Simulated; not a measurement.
Theory: DFT PBE, scalar-relativistic, plane waves, PAW. Settings: cutoff 420 eV, Γ-centred meshes spaced at most about 0.3 Å⁻¹, and about 0.25 Å⁻¹ or finer for metals (2π included), Gaussian smearing. No spin polarisation in the final relaxations.

Temperature and zero-point effects are left out.

Two forms of PtS were relaxed alike.

A.

```yaml
crystal:
  lattice:
    - [1.67351, -4.38908, 0.00000]
    - [1.67351, 4.38908, 0.00000]
    - [0.00000, 0.00000, 3.35508]
  atoms:
    - { symbol: Pt, position: [0.50000, 0.50000, 0.50000] }
    - { symbol: S, position: [0.00000, 0.00000, 0.00000] }
```

B.

```yaml
crystal:
  lattice:
    - [0.00000, 2.52519, 2.52519]
    - [2.52519, 0.00000, 2.52519]
    - [2.52519, 2.52519, 0.00000]
  atoms:
    - { symbol: Pt, position: [0.00000, 0.00000, 0.00000] }
    - { symbol: S, position: [0.50000, 0.50000, 0.50000] }
```

Problem. Which form is favoured at zero pressure, and by what margin per atom?

Solution. B is lower, by 272 meV/atom. A has space group Cmmm (No. 65), 24.6 Å³/atom and no gap on its mesh; B has the rock salt type, space group Fm-3m (No. 225), 16.1 Å³/atom and no gap. Counting S atoms around Pt (those within 1.25 times the shortest such distance or 1.15 times the sum of covalent radii, 1.27 where that leaves under three), A has Pt 4 and B has Pt 6. Even the lower one lies +0.04 eV/atom against the reference forms of the elements (uncorrected), so neither is stable at this level. In A, Pt has 4 S at 2.37 Å; around S lie 4 Pt at 2.37 Å. In B, Pt has 6 S at 2.53 Å; S is surrounded by 6 Pt at 2.53 Å. Both come from invented guesses. A third cell relaxed alike, in P4_2/mmc (a Materials Project cell), lies 0.48 eV/atom below the lower of the two. The part of the Crystallography Open Database at hand lists PtS in space group No. 131; sharing a group (P4_2/mmc) doesn't make a cell the listed structure.

No dispersion correction is applied, so the spacing and binding between layers, chains or molecules are poorly described (Cmmm), and this can change margins and order among such cells. Spin–orbit coupling, which can matter for Pt, is left out. Cells relaxed within their symmetry can be saddle points.

Timing: 3 of the runs behind this (PBE cell relaxation; inputs of 2 to 4 atoms) took 13 to 69 s of wall time each, on one thread of Arm Neoverse V2. Launch command: `dft run input.yaml --threads 1 --pin off --max-ram 2560MiB --backend cpu --events-out ev --progress --plain --runs-dir out`. The hosts were shared, so the times are rough. The program was a development build.
